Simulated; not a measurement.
# TaS2: stress in a strained cell, part 2 of 2

Aim: deform TaS2 (equal xx and yy strain of -2 %) and compute stress, forces and field gradients with LAPW, PAW and all-electron datasets made for the crystal.

DFT PBEsol; a database cell (COD). «Crystal datasets» are all-electron PAW datasets made for this crystal. Earlier steps stand in the parts before.

## (5) Datasets made for this crystal

The input, input.yaml:

```yaml
crystal:
  lattice:
    - [3.2477207689, 0.0, 0.0]
    - [-1.6238603844, 2.8126086902, 0.0]
    - [0.0, 0.0, 12.097]
  atoms:
    - { symbol: Ta, position: [0.0, 0.0, 0.25] }
    - { symbol: Ta, position: [0.0, 0.0, 0.75] }
    - { symbol: S, position: [0.3333333333, 0.6666666667, 0.1212] }
    - { symbol: S, position: [0.6666666667, 0.3333333333, 0.6212] }
    - { symbol: S, position: [0.3333333333, 0.6666666667, 0.3788] }
    - { symbol: S, position: [0.6666666667, 0.3333333333, 0.8788] }
kpoints:
  mp_grid: { grid: [7, 7, 2] }
scf:
  occupations: { method: fermi_dirac, width: 0.01 }
hamiltonian:
  xc: pbesol
  pseudopotentials: { kind: all_electron, datasets: crystal }
output:
  forces: true
  stress: true
  eigenvalues: true
  efg: { contact_densities: true }
```

The run is started by

```sh
> dft run input.yaml --threads 2 --pin off --max-ram 8192MiB --backend cpu --events-out ev --progress --plain --runs-dir out
```

Standard output:

```text
hamiltonian.pseudopotentials.datasets: crystal makes datasets for this crystal and solves the spheres of its atoms anew in each pass: cutoff 420.0 eV, the density's 1680.0 eV; for an error of 0.50 meV an atom under PBE, 3.0 meV for the cell; an energy difference from a run of another recipe may be off by several times the error for the cell, under r2SCAN by more, where some 0.1 meV an atom stays at smaller errors; S in spheres of 1.058 Å, 6 of its electrons in bands; Ta in spheres of 1.376 Å, 27 of its electrons in bands
band count auto-derived: 51 (N_el = 78.0; filled up to band 39; 47 by the electrons, moments and atoms)
Ta: output.efg is read without spin–orbit coupling, which moves field gradients at and beside such atoms by some per cent and up to a factor of two; PAW files take it under magnetization.noncollinear and magnetization.spin_orbit
Engine: dft
Pseudopotentials: kind: all_electron
Pseudopotential: Ta, paw, valence charge 27, recommended cutoff 420 eV (normal), Koelling and Harmon's equation, gaussian nucleus
Pseudopotential: S, paw, valence charge 6, recommended cutoff 420 eV (normal), Koelling and Harmon's equation, gaussian nucleus
Functional definition: PBEsol
  exchange = pbesol_x
  correlation = pbesol_c
Crystal: 6 atoms, lattice volume = 110.501 Å³
Basis set: ecut = 420 eV, 2177 PW (Γ), exchange–correlation on 48×48×162 points (8 copies of the dense FFT grid, shifted against one another)
Bands: 51, of which v1, the nominal top of the filled ones, is band 39 counted from 1 (38 counted from 0)
Symmetry: 24 space group operations
Space group: P63/mmc (ITA 194), of the structure as read, at distance tolerance 4.8e-5 Å
k-points: 16 of 98
Non-local potential: Ta, projectors of the file, l = 0: 2, l = 1: 2, l = 2: 1, l = 3: 2
Non-local potential: S, projectors of the file, l = 0: 1, l = 1: 1, l = 2: 2
PAW form: soft (Blöchl's): semilocal exchange-correlation on the pseudo side does not see the compensation charge
PAW one-centre angular grid: Ta, 590 points (default); XC on its mesh's 1823 points in the sphere
PAW one-centre angular grid: S, 110 points (default); XC on its mesh's 1901 points in the sphere
Initial density: superposition of atomic densities (neutral atoms: chi_scale 0, normalization atom)
Initial wavefunctions: pseudopotential atomic-orbital guess
Functional: x = pbesol(κ = 0.804, μ = 0.12345679012345678), c = pbesol(β = 0.046)
iter 1 solved again at ethr=1.28e-2 eV; its pass at ethr=1.00e-1 eV (dr2=1.00e1 eV) is discarded
SCF iter   1: F=—  HF=-892278.118394 eV  |F-HF|=—  |Δ(HF+E_count)|=         —  Δρ=7.25e-2  dr2=9.29e0  ethr=1.28e-2  ⟨swp⟩=2.9  Hψ=4130  notcnv=0
preconditioner: auto → LDOS  [insulator: Δε(μ)=0.161 eV  Ē_g=16.061 eV  σ=0.010 eV  W_gap=0.77  n_scr=38 (ndim 8)  ℏωp=27.8 eV  f_vac=0.015  D(μ)=6.51/eV (n_scr^D=66)  ε∞_Penn≈4.0  β→1.0]
SCF iter   2: F=—  HF=-892275.772788 eV  |F-HF|=—  |Δ(HF+E_count)|=    2.35e0  Δρ=3.96e-2  dr2=2.48e0  ethr=1.19e-2  ⟨swp⟩=3.7  Hψ=2081  notcnv=0  defer=6
SCF iter   3: F=—  HF=-892275.662976 eV  |F-HF|=—  |Δ(HF+E_count)|=   1.10e-1  Δρ=2.02e-2  dr2=9.43e-1  ethr=3.18e-3  ⟨swp⟩=3.4  Hψ=2017  notcnv=0  defer=2
SCF iter   4: F=—  HF=-892275.516678 eV  |F-HF|=—  |Δ(HF+E_count)|=   1.46e-1  Δρ=7.59e-3  dr2=1.13e-1  ethr=1.21e-3  ⟨swp⟩=3.1  Hψ=2106  notcnv=0  defer=1
SCF iter   5: F=—  HF=-892275.485616 eV  |F-HF|=—  |Δ(HF+E_count)|=   3.11e-2  Δρ=3.75e-3  dr2=4.98e-2  ethr=1.45e-4  ⟨swp⟩=3.3  Hψ=1666  notcnv=0  defer=3
iter 6 solved again at ethr=5.12e-6 eV; its pass at ethr=6.38e-5 eV (dr2=3.99e-3 eV) is discarded
SCF iter   6: F=—  HF=-892275.481126 eV  |F-HF|=—  |Δ(HF+E_count)|=   4.49e-3  Δρ=1.41e-3  dr2=3.95e-3  ethr=5.12e-6  ⟨swp⟩=2.9  Hψ=3680  notcnv=0  defer=5
SCF iter   7: F=—  HF=-892275.480625 eV  |F-HF|=—  |Δ(HF+E_count)|=   5.01e-4  Δρ=8.99e-4  dr2=9.58e-4  ethr=5.06e-6  ⟨swp⟩=3.5  Hψ=1617  notcnv=0  defer=8
SCF iter   8: F=—  HF=-892275.480613 eV  |F-HF|=—  |Δ(HF+E_count)|=   1.24e-5  Δρ=1.91e-4  dr2=2.45e-5  ethr=1.23e-6  ⟨swp⟩=3.5  Hψ=1947  notcnv=0  defer=4
SCF iter   9: F=—  HF=-892275.480669 eV  |F-HF|=—  |Δ(HF+E_count)|=   5.67e-5  Δρ=3.36e-5  dr2=7.71e-7  ethr=3.15e-8  ⟨swp⟩=3.1  Hψ=1629  notcnv=0  defer=1
SCF iter  10: F=-892275.480669 eV  HF=-892275.480669 eV  |F-HF|=5.47e-9  |Δ(HF+E_count)|=   5.32e-8  Δρ=8.32e-6  dr2=4.25e-8  ethr=9.89e-10  ⟨swp⟩=3.1  Hψ=1574  notcnv=0  defer=1
SCF 1 converged in 10 iterations: F = -892275.480672 eV  dr2 = 4.25e-8
  Residual-converged pass: ⟨swp⟩=4.0  Hψ=1891  notcnv=0  max |occ|·‖R‖ = 6.6e-6 eV (tolerance 6.7e-6 eV)  dr2=4.39e-8  dr2_onsite=4.17e-8  max |Δocc| = 1.2e-9
SCF converged after 10 iterations
Free energy (F): -892275.480672 eV
Harris-Foulkes:  -892275.480672 eV  (|F-HF|=5.47e-9)
Internal energy: -892275.478328 eV  (E = F + TS)
E sigma→0 (E₀):  -892275.479500 eV
Entropy (-TS):   -0.002343 eV (-0.391 meV/atom)
Past the cutoff: the bands carry plane waves up to 1.75 times it, of which those up to 1.5 times it add -0.000287 eV an atom, each by itself; the spheres take 0.000230 eV an atom off the energy for waves past 1.75 times it
By the cutoff:   a pressure is off by up to 0.006 GPa (1.2 times the spheres' own share and the shells' term, over an atom's volume, and 0.004 GPa: a bound that held against runs at twice the plane waves)
Past the cutoffs: a stress includes 0.0013 GPa for waves and charges beyond them, in addition to the slope of what the spheres take
In the spheres:  the bands' charges fall short by 1.3e-6 e at most (sound up to 1e-3)
Fermi energy:    12.811133 eV
--- Per-component energies (eV) ---
  The terms above E_closure are by the made datasets' own strengths, without shells solved beside the bands.
--- Forces (eV/Å), atoms counted from 1 ---
  atom   1  Ta    -0.00000000    -0.00000000     0.00000000
  atom   2  Ta     0.00000000     0.00000000     0.00000000
  atom   3  S     -0.00000000     0.00000000    -0.25998559
  atom   4  S      0.00000000    -0.00000000    -0.25998559
  atom   5  S     -0.00000000     0.00000000     0.25998559
  atom   6  S      0.00000000    -0.00000000     0.25998559
  max |Σ_I F_I| component: 5.55e-17 eV/Å
--- Stress (GPa, compression-positive) ---
        5.064101       0.000000       0.000000
        0.000000       5.064101       0.000000
        0.000000       0.000000       2.695759
  P = ⅓ Tr σ = 4.2747 GPa (42.747 kbar)
--- PAW observables at the nuclei: V_zz in 10²¹ V/m², potentials from the cell's mean, atoms counted from 1 ---
  atom   1  Ta V_zz =   -16.639995   η = 0.0000   by run symmetry: allowed
            electrostatic potential = -14486.338186 V   contact ρ = 8140174.344246 e/Å³
  atom   2  Ta V_zz =   -16.639995   η = 0.0000   by run symmetry: allowed
            electrostatic potential = -14486.338186 V   contact ρ = 8140174.344246 e/Å³
  atom   3  S  V_zz =    -3.129450   η = 0.0000   by run symmetry: allowed
            electrostatic potential = -1636.650149 V   contact ρ = 19720.240698 e/Å³
  atom   4  S  V_zz =    -3.129450   η = 0.0000   by run symmetry: allowed
            electrostatic potential = -1636.650149 V   contact ρ = 19720.240698 e/Å³
  atom   5  S  V_zz =    -3.129450   η = 0.0000   by run symmetry: allowed
            electrostatic potential = -1636.650149 V   contact ρ = 19720.240698 e/Å³
  atom   6  S  V_zz =    -3.129450   η = 0.0000   by run symmetry: allowed
            electrostatic potential = -1636.650149 V   contact ρ = 19720.240698 e/Å³
--- Band table (eV; the first three rows and the last of 16) ---
  k-point 0: bands = ["-54.8361", "-54.8361", "-21.4377", "-21.4376", "-21.2435", "-21.2435", "-21.2435", "-21.2435", "-6.6844", "-6.6843", "-6.6496", "-6.6495", "-6.6491", "-6.6491", "-6.6491", "-6.6491", "-6.6439", "-6.6439", "-6.6346", "-6.6346", "-6.6346", "-6.6346", "-1.6116", "-1.3280", "-0.0767", "0.4555", "6.3321", "7.5781", "10.0570", "10.4297", "10.4297", "10.4665", "10.4665", "11.6418", "11.6418", "11.6749", "11.6749", "12.5641", "13.2726", "14.5456", "16.2017", "16.2017", "16.3358", "16.3358", "16.4192", "16.4192"]
  k-point 1: bands = ["-54.8361", "-54.8361", "-21.4377", "-21.4377", "-21.2435", "-21.2435", "-21.2435", "-21.2435", "-6.6844", "-6.6844", "-6.6496", "-6.6496", "-6.6491", "-6.6491", "-6.6491", "-6.6491", "-6.6439", "-6.6439", "-6.6346", "-6.6346", "-6.6346", "-6.6346", "-1.4888", "-1.4888", "0.2028", "0.2028", "6.8564", "6.8564", "10.4478", "10.4478", "10.4478", "10.4478", "11.1524", "11.1524", "11.6588", "11.6588", "11.6588", "11.6588", "14.1752", "14.1752", "16.2424", "16.2424", "16.2424", "16.2424", "16.4655", "16.4655"]
  k-point 2: bands = ["-54.8323", "-54.8323", "-21.4226", "-21.4225", "-21.3217", "-21.3216", "-21.2612", "-21.2612", "-6.6795", "-6.6795", "-6.6519", "-6.6518", "-6.6486", "-6.6486", "-6.6470", "-6.6470", "-6.6457", "-6.6456", "-6.6371", "-6.6371", "-6.6350", "-6.6350", "-1.2954", "-1.0143", "0.0428", "0.5287", "6.7074", "7.9385", "9.5801", "9.6386", "9.6576", "10.6947", "10.7562", "10.7740", "11.1519", "11.2408", "11.4573", "12.5691", "13.1711", "13.7933", "15.7369", "16.0983", "16.2390", "16.3517", "16.4832", "16.5700"]
  k-point 15: bands = ["-54.8140", "-54.8140", "-21.5711", "-21.5711", "-21.4577", "-21.4577", "-21.3499", "-21.3499", "-6.6703", "-6.6703", "-6.6561", "-6.6561", "-6.6525", "-6.6525", "-6.6449", "-6.6449", "-6.6414", "-6.6414", "-6.6413", "-6.6413", "-6.6352", "-6.6352", "0.6944", "0.6944", "0.8901", "0.8901", "7.6494", "7.6494", "7.6917", "7.6917", "8.9994", "8.9994", "9.4268", "9.4268", "9.9075", "9.9075", "11.0768", "11.0768", "13.3161", "13.3161", "15.8594", "15.8594", "16.9268", "16.9268", "17.8933", "17.8933"]
```

Run time: 18 s. Hardware: 2 threads of Arm Neoverse V1, shared host; peak memory 0.88 GiB.

This run gives: pressure 4.27 GPa; no gap; largest force 0.260 eV/Å; Vzz Ta1 -16.64 (η = 0.00), S3 -3.13 (η = 0.00) (10²¹ V/m²).

## (6) Side by side

Stress (GPa, compression positive):

```tsv
method	xx	yy	zz	yz	xz	xy
LAPW	5.07	5.07	2.70	0.00	0.00	0.00
PAW	5.08	5.08	2.73	0.00	0.00	0.00
crystal datasets	5.06	5.06	2.70	0.00	0.00	0.00
```

Forces (eV/Å):

```tsv
atom	LAPW x	LAPW y	LAPW z	PAW x	PAW y	PAW z	crystal datasets x	crystal datasets y	crystal datasets z
Ta1	0.000	0.000	0.000	0.000	0.000	0.000	0.000	0.000	0.000
Ta2	0.000	0.000	0.000	0.000	0.000	0.000	0.000	0.000	0.000
S3	0.000	0.000	-0.260	0.000	0.000	-0.265	0.000	0.000	-0.260
S4	0.000	0.000	-0.260	0.000	0.000	-0.265	0.000	0.000	-0.260
S5	0.000	0.000	0.260	0.000	0.000	0.265	0.000	0.000	0.260
S6	0.000	0.000	0.260	0.000	0.000	0.265	0.000	0.000	0.260
```

| method | pressure (GPa) | largest force (eV/Å) | Vzz Ta1 (10²¹ V/m²) | Vzz S3 (10²¹ V/m²) | SCF cycles, all passes |
| --- | --- | --- | --- | --- | --- |
| LAPW | 4.28 | 0.260 | – | – | 10 |
| PAW | 4.30 | 0.265 | -17.30 | -3.14 | 7 |
| crystal datasets | 4.27 | 0.260 | -16.64 | -3.13 | 10 |

## (7) Summary of results

The summary covers parts 1 to 2.

| quantity | value |
| --- | --- |
| pressure | LAPW 4.28, PAW 4.30, crystal datasets 4.27 GPa |
| largest shear or deviatoric stress (LAPW) | 1.58 GPa |

**Reading.** The largest part of the stress beyond the pressure is 1.58 GPa in size, in the zz component; the atoms are carried along and not relaxed. No run of the undeformed cell stands beside it, so the pressure holds what the given cell had before the change. PAW: stress within 0.03 GPa of LAPW, forces within 5 meV/Å. Crystal datasets: stress within 0.01 GPa of LAPW, forces within 1 meV/Å. Spin-orbit coupling is left out, though the cell holds Ta; in elements this heavy it can shift bands and gaps by tenths of an eV.
